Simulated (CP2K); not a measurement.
Wanted: the native input for a CP2K 2026.2 run.

```yaml
Task: single point
Functional: PBE
Potentials_or_basis: POTENTIAL_UZH Pt GTH-PBE-q18, Mo GTH-PBE-q14; TZVP-MOLOPT-PBE-GTH basis
Density_cutoff: 6123 eV
k_mesh: 11 × 11 × 6
Occupations: fermi-dirac, width 0.05 eV
Spin: no spin polarisation
SCF_solver: diagonalisation with k points
Quickstep_method: GPW
EPS_DEFAULT: 1.0E-10
EPS_SCF: 1.0E-6
MAX_SCF: 100
SCF_GUESS: ATOMIC
k_points_reduced_by_the_point_group: yes
Mesh_centred_on_Gamma: yes
CHOLESKY: OFF
EPS_EIGVAL: 1.0E-7
MIXING_METHOD: BROYDEN_MIXING
MIXING_ALPHA: 0.4
NBUFFER: 8
NGRIDS: 5
Basis_sets: Pt TZVP-MOLOPT-PBE-GTH-q18, Mo TZVP-MOLOPT-PBE-GTH-q14
Potentials: Pt GTH-PBE-q18 of POTENTIAL_UZH, Mo GTH-PBE-q14 of POTENTIAL_UZH
ADDED_MOS: "[16]"
REL_CUTOFF_Ry: 60 Ry
MIXING_BETA_1/bohr: 1.5 1/bohr
CUTOFF_of_the_grids: 450 Ry
```

The system is MoPt.

```
CELL_PARAMETERS angstrom
2.82147 0.00000 0.00000
-1.41074 2.44347 0.00000
0.00000 0.00000 4.52709
ATOMIC_POSITIONS crystal
Pt 0.34047 0.67030 0.50350
Mo 0.67742 0.33100 0.01314
```

The cell comes from a database or a generator and needn't be the stable form of this composition.

The cell isn't the ideal one: atoms moved at random, drawn with an rms of 0.05 Å.

The input as run:

mopt_scf.inp

```
&GLOBAL
  PROJECT mopt_scf
  RUN_TYPE ENERGY_FORCE
  PRINT_LEVEL LOW
&END GLOBAL
&FORCE_EVAL
  METHOD QS
  STRESS_TENSOR ANALYTICAL
  &DFT
    BASIS_SET_FILE_NAME BASIS_MOLOPT_UZH
    POTENTIAL_FILE_NAME POTENTIAL_UZH
    &MGRID
      CUTOFF 450
      REL_CUTOFF 60
      NGRIDS 5
    &END MGRID
    &QS
      METHOD GPW
      EPS_DEFAULT 1.0E-10
    &END QS
    &KPOINTS
      SCHEME MONKHORST-PACK 11 11 6
      GAMMA_CENTERED T
      SYMMETRY T
      SYMMETRY_BACKEND SPGLIB
    &END KPOINTS
    &SCF
      SCF_GUESS ATOMIC
      EPS_SCF 1.0E-6
      MAX_SCF 100
      ADDED_MOS 16
      CHOLESKY OFF
      EPS_EIGVAL 1.0E-7
      &DIAGONALIZATION ON
        ALGORITHM STANDARD
      &END DIAGONALIZATION
      &MIXING ON
        METHOD BROYDEN_MIXING
        ALPHA 0.4
        BETA 1.5
        NBUFFER 8
      &END MIXING
      &SMEAR ON
        METHOD FERMI_DIRAC
        ELECTRONIC_TEMPERATURE [K] 580.226
      &END SMEAR
    &END SCF
    &XC
      &XC_FUNCTIONAL PBE
      &END XC_FUNCTIONAL
    &END XC
    &PRINT
      &KPOINTS ON
      &END KPOINTS
      &MULLIKEN ON
      &END MULLIKEN
      &MO ON
        ENERGIES T
        OCCUPATION_NUMBERS T
        &EACH
          QS_SCF 0
        &END EACH
        ADD_LAST NUMERIC
      &END MO
      &LOWDIN ON
      &END LOWDIN
      &HIRSHFELD ON
        SHAPE_FUNCTION DENSITY
      &END HIRSHFELD
    &END PRINT
  &END DFT
  &SUBSYS
    &CELL
      ABC 2.8214747274 2.8214747273 4.5270880000
      ALPHA_BETA_GAMMA 90.0000000000 90.0000000000 120.0000000007
      PERIODIC XYZ
    &END CELL
    &COORD
      SCALED
      Pt  0.3404680000 0.6703030000 0.5035020000
      Mo  0.6774210000 0.3310040000 0.0131400000
    &END COORD
    &KIND Pt
      BASIS_SET TZVP-MOLOPT-PBE-GTH-q18
      POTENTIAL GTH-PBE-q18
    &END KIND
    &KIND Mo
      BASIS_SET TZVP-MOLOPT-PBE-GTH-q14
      POTENTIAL GTH-PBE-q14
    &END KIND
    &PRINT
      &ATOMIC_COORDINATES ON
      &END ATOMIC_COORDINATES
      &CELL ON
      &END CELL
    &END PRINT
  &END SUBSYS
  &PRINT
    &FORCES ON
    &END FORCES
    &STRESS_TENSOR ON
    &END STRESS_TENSOR
  &END PRINT
&END FORCE_EVAL
```

Potentials or basis: POTENTIAL_UZH Pt GTH-PBE-q18, Mo GTH-PBE-q14; TZVP-MOLOPT-PBE-GTH basis.

Launch:

```bash
$ OMP_NUM_THREADS=1 cp2k.psmp -i mopt_scf.inp -o mopt_scf.out
```

Results of the run:

| Quantity | Value |
| --- | --- |
| Pressure | -0.7 GPa |
| Largest force | 0.472 eV/Å |
| Band gap on the k mesh | none (metal or under the smearing width) |
| Mulliken charges | Pt +0.12; Mo -0.12 e |
| Hirshfeld charges | Pt +0.01; Mo -0.01 e |

Caveat: Mulliken charges move with the basis; the basis of atomic orbitals isn't converged, which shifts pressures, moduli and gaps.

Wall time 2.5 min on 1 thread of Arm Neoverse V2, with other jobs on the host, peak memory 0.5 GiB.
